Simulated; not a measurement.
NaRhO$_{2}$: levels along high-symmetry lines

```yaml
crystal:
  lattice:
    - [1.54855, 0.89406, 5.17583]
    - [-1.54855, 0.89406, 5.17583]
    - [0.00000, -1.78811, 5.17583]
  atoms:
    - { symbol: Na, position: [0.00000, 0.00000, 0.00000] }
    - { symbol: Rh, position: [0.50000, 0.50000, 0.50000] }
    - { symbol: O, position: [0.23400, 0.23400, 0.23400] }
    - { symbol: O, position: [0.76600, 0.76600, 0.76600] }
```

Atoms are numbered in the order listed.

The geometry is COD entry 1540092, unchecked; take it as a test cell.

Method: DFT, PBE, all-electron LAPW, scalar-relativistic.

Sampling and basis: a Γ-centred 15×15×15 k mesh, Fermi–Dirac smearing of 0.03 eV, basis error target 1 meV/atom, no spin polarisation.

Points in fractions of the reciprocal vectors of this cell: Γ (0, 0, 0), T (0.5, 0.5, 0.5), H2 (0.813, 0.187, 0.5), H0 (0.5, -0.187, 0.187), L (0.5, 0, 0), S0 (0.343, -0.343, 0), S2 (0.657, 0, 0.343), F (0.5, 0, 0.5). The path joins them by straight lines in the order Γ–T–H2–H0–L–Γ–S0–S2–F; legs that retrace an earlier one aren't tabulated. Energies are in eV from the top of the valence band.

(1) Is there a gap?

(2) List the levels between -20 and 8.5 eV at the symmetry points.

## Answers

(1) 1.31 eV.

(2) 
Γ: -19.42, -17.98, -6.78, -6.20 (×2), -2.69, -2.66 (×2), -1.68 (×2), -0.11, 2.60 (×2), 3.14, 7.13
T: -19.20, -18.21, -6.17 (×2), -6.11, -3.92, -2.74 (×2), -1.67 (×2), -0.09, 2.67 (×2), 5.25, 5.65
H2: -18.36, -18.33, -6.07, -6.00, -5.38, -4.63, -4.42, -3.70, -1.37, -0.33, -0.26, 2.01, 2.11, 8.25
H0: -18.36, -18.33, -6.07, -6.00, -5.38, -4.63, -4.42, -3.70, -1.37, -0.33, -0.26, 2.01, 2.11, 8.25
L: -18.54, -18.23, -6.82, -5.63, -5.06, -5.03, -3.59, -3.54, -1.43, -0.73, -0.37, 1.99, 2.59, 8.42, 8.47
S0: -18.36, -18.33, -6.10, -5.93, -5.42, -4.54, -4.49, -3.75, -1.37, -0.30, -0.26, 2.02, 2.09, 8.33
S2: -18.36, -18.33, -6.10, -5.93, -5.42, -4.54, -4.49, -3.75, -1.37, -0.30, -0.26, 2.02, 2.09, 8.33
F: -18.61, -18.16, -7.06, -5.62, -5.14, -4.75, -3.61, -3.23, -1.66, -0.73, -0.38, 2.14, 2.62, 6.79

Cost: the run behind this (4 atoms in its input) needed 5.5 min of wall time on one thread (processor not recorded). Launch command: `dft run input.yaml --threads 1 --pin off --max-ram 3072MiB --backend cpu --events-out ev --progress --plain --runs-dir out`. The program was a development build.
